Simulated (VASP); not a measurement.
**VASP 6.6.1 run: LiHF$_{2}$**

INCAR

```
EDIFF = 1E-7
IBRION = -1
SIGMA = 0.2
LASPH = .TRUE.
NBANDS = 17
ISIF = 2
GGA = PE
LREAL = .FALSE.
NELM = 94
ENCUT = 520
NSW = 0
LCHARG = .FALSE.
LWAVE = .FALSE.
ISMEAR = -5
PREC = Low
```

KPOINTS

```
KPOINTS created by Atomic Simulation Environment
0
Gamma
10 10 10
0 0 0
```

POSCAR

```
Li H  F
 1.0000000000000000
     1.4677011469565828    0.8473776522687682    4.3644586948175181
    -1.4677011469565828    0.8473776522687682    4.3644586948175181
    -0.0000000000000000   -1.6947553045871482    4.3644586948078867
 Li  H   F
   1   1   2
Cartesian
  0.0000000000000000 -0.0000000000000000  0.0000000000000000
  0.0000000000000001 -0.0000000000248060  6.5466880422214597
 -0.0000000000000000 -0.0000000000205096  5.4127922681767231
  0.0000000000000001 -0.0000000000291023  7.6805838162661981
```

The recommended PBE PAW datasets give the neutral cell 18 valence electrons.

Command

```
mpirun -np 1 vasp_std
```

**Question.** Predict the outcome of this run.

**Answer.** It converged. Results: gap between bands v and c on the k mesh 8.44 eV; least direct gap on the k mesh 8.64 eV; pressure 4.9 GPa; largest force 0.18 eV/Å. Band v is the last that the valence electrons fill when counted band by band, and c is the next.

OSZICAR

```
N       E                     dE             d eps       ncg     rms          rms(c)
DAV:   1     0.815642219495E+02    0.81564E+02   -0.95432E+03  3952   0.105E+03
DAV:   2    -0.156461829453E+02   -0.97210E+02   -0.94930E+02  5107   0.253E+02
DAV:   3    -0.192608190071E+02   -0.36146E+01   -0.35974E+01  4839   0.442E+01
DAV:   4    -0.193495002506E+02   -0.88681E-01   -0.88603E-01  4655   0.743E+00
DAV:   5    -0.193519473409E+02   -0.24471E-02   -0.24470E-02  4625   0.103E+00    0.653E+00
DAV:   6    -0.182266295412E+02    0.11253E+01   -0.22963E+00  4093   0.136E+01    0.206E+00
DAV:   7    -0.182012427310E+02    0.25387E-01   -0.10157E-01  4995   0.277E+00    0.131E+00
DAV:   8    -0.182029155308E+02   -0.16728E-02   -0.42531E-02  4624   0.213E+00    0.162E-01
DAV:   9    -0.182040045625E+02   -0.10890E-02   -0.46154E-03  4517   0.562E-01    0.821E-02
DAV:  10    -0.182043379552E+02   -0.33339E-03   -0.27005E-04  4143   0.174E-01    0.238E-02
DAV:  11    -0.182043869995E+02   -0.49044E-04   -0.73005E-05  4343   0.700E-02    0.154E-02
DAV:  12    -0.182043940669E+02   -0.70674E-05   -0.13698E-05  4157   0.300E-02    0.484E-03
DAV:  13    -0.182043939383E+02    0.12855E-06   -0.80792E-07  5330   0.877E-03    0.116E-03
DAV:  14    -0.182043940391E+02   -0.10079E-06   -0.88320E-08  3445   0.283E-03    0.221E-04
DAV:  15    -0.182043940404E+02   -0.13226E-08   -0.62698E-09  2130   0.771E-04
   1 F= -.18204394E+02 E0= -.18204394E+02  d E =0.000000E+00
```

Standard output (part)

```
POSCAR found type information on POSCAR LiH F
 POSCAR found :  3 types and       4 ions
 LDA part: xc-table for (Slater+PW92), standard interpolation
 POSCAR, INCAR and KPOINTS ok, starting setup
 WAVECAR not read
 entering main loop
```

On sound settings PBE gives a gap of 8.44 eV on its mesh and a pressure of 4.6 GPa for the intended cell.

Run time: the VASP run behind this (4 atoms in its input) took 45 s of wall time on one MPI rank of Intel Xeon Platinum 8488C. The host was shared with other jobs, which can slow a run.
